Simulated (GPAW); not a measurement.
Runs of GPAW 26.7.0 on SnO2 (Cassiterite). Symmetry: P4_2/mnm, No. 136, tetragonal system. Conventional cell: a = 4.738 Å, b = 4.738 Å, c = 3.187 Å, α = 90.00°, β = 90.00°, γ = 90.00°. Sn (site symmetry mmm) is surrounded by 6 O at 2.05 to 2.06 Å. O (site symmetry m2m) is surrounded by 3 Sn at 2.05 to 2.06 Å. 

```tsv
task	level	potentials or basis	spin	cell	k mesh	cutoff (eV)	smearing	eigensolver	maxiter	optimizer	fmax	max steps	gap on the mesh (eV)	pressure (GPa)	largest force (eV/Å)
relaxation of cell and atoms	OLYP	PAW data sets generated in the run's folder for this functional, pw	off	relaxed	4 × 4 × 5	800	fermi-dirac 0.05 eV	davidson	150	BFGS	0.02 eV/Å	100	0.93	0.0	-
band structure	RPBE	the program's PAW data sets (release 1.2.1) made for this functional, pw	SOC, no magnetisation	as given	4 × 4 × 5	800	fermi-dirac 0.05 eV	-	150	-	-	-	(b)	14.2	0.30
relaxation of cell and atoms	WC	PAW data sets generated in the run's folder for this functional, pw	off	relaxed to 2 GPa	4 × 4 × 5	800	fermi-dirac 0.05 eV	-	150	BFGS	0.02 eV/Å	60	1.12	1.9	0.01
single point	LDA	the program's PAW data sets (release 1.2.1) made for this functional, pw	off	as given	5 × 5 × 7	600	fermi-dirac 0.05 eV	-	120	-	-	-	1.16	-8.0	(a)
dielectric tensor	LDA	the program's PAW data sets (release 1.2.1) made for this functional, pw	off	as given	5 × 5 × 7	600	fermi-dirac 0.001 eV	-	150	-	-	-	1.16	-	-
```

Task: Fill in the values left out.

Result: (a) 0.12; (b) 1.40.

Caveats: spin-orbit coupling is left out, which moves the levels of the heavy elements (some runs); the real-space grid changes only in steps as the cell moves (some runs); spin-orbit coupling was added after a scalar SCF, so levels and gaps hold it while energy, forces, pressure and moments don't (some runs); this program's spin-orbit splittings come out too wide for heavy elements (some runs); the cutoff is short for stress and forces, so pressures can be off by a GPa or more (some runs); the long-wavelength limit can be off by a per cent or two (some runs); an odd mesh through Γ misses points on the zone boundary, where band edges often lie (some runs).

A k mesh can miss the band edges, and rows without SOC leave out spin-orbit coupling on Sn.

Runs at the PBE level aren't shown here.

Cost: 5 timed runs behind this (inputs of 6 atoms) needed 35 s to 6.8 min of wall time each (median 2.4 min), on one thread of Intel Xeon 6975P-C (Granite Rapids). Among them: LDA single point, 35 s; RPBE band structure, 96 s; WC cell relaxation, 2.4 min; OLYP cell relaxation, 5 min. The times give a sense of scale, and aren't a controlled comparison. The hosts were shared with other jobs.
